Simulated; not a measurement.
# CrBr2: the effect of functional

The system is CrBr2.

```xyz
3
Lattice="3.7695 -1.8432 0.0000 3.7695 1.8432 0.0000 -0.7317 0.0000 6.5088" Properties=species:S:1:pos:R:3 pbc="T T T"
Br    2.1095    0.0000    4.9907
Br    4.6978    0.0000    1.5180
Cr    0.0000    0.0000    0.0000
```

The cell is a database's computed one.

The cell isn't the ideal one: volume scaled by 1.02.

Alike in all runs:

* Program: an electronic-structure code
* Task: single point
* Potentials or basis: all-electron LAPW, scalar-relativistic
* Cutoff: 246 eV (chosen from the basis error)
* Basis error allowed: 0.002 eV/atom
* k mesh: 8 × 8 × 4
* Occupations: fermi-dirac, width 0.05 eV
* Spin: collinear spin, ferromagnetic start
* Starting moments: [0.0, 0.0, 3.0] μB

```tsv
functional	gap on the mesh (eV)	pressure (GPa)	largest force (eV/Å)
LDA	0.28	-4.7	0.70
PBEsol	0.43	-3.0	0.52
r2SCAN	?	?	?
```

Problem. What does the run with functional r2SCAN give?

Solution. gap on the mesh 1.12 eV; pressure -1.4 GPa; largest force 0.23 eV/Å.

Caveats: this functional lacks dispersion, which binds the layers, so the pressure and a relaxed spacing across them are unreliable (some runs).

A k mesh can miss the band edges.

Wall time of the runs with 3 atoms in the input: PBEsol single point, 29 s; LDA single point, 34 s; r2SCAN single point, 44 s. They ran on 4 threads of Intel Xeon Platinum 8259CL (Skylake/Cascade Lake). Each time covers all that its run computed. The hosts were shared, so the times are rough. The program was a development build.
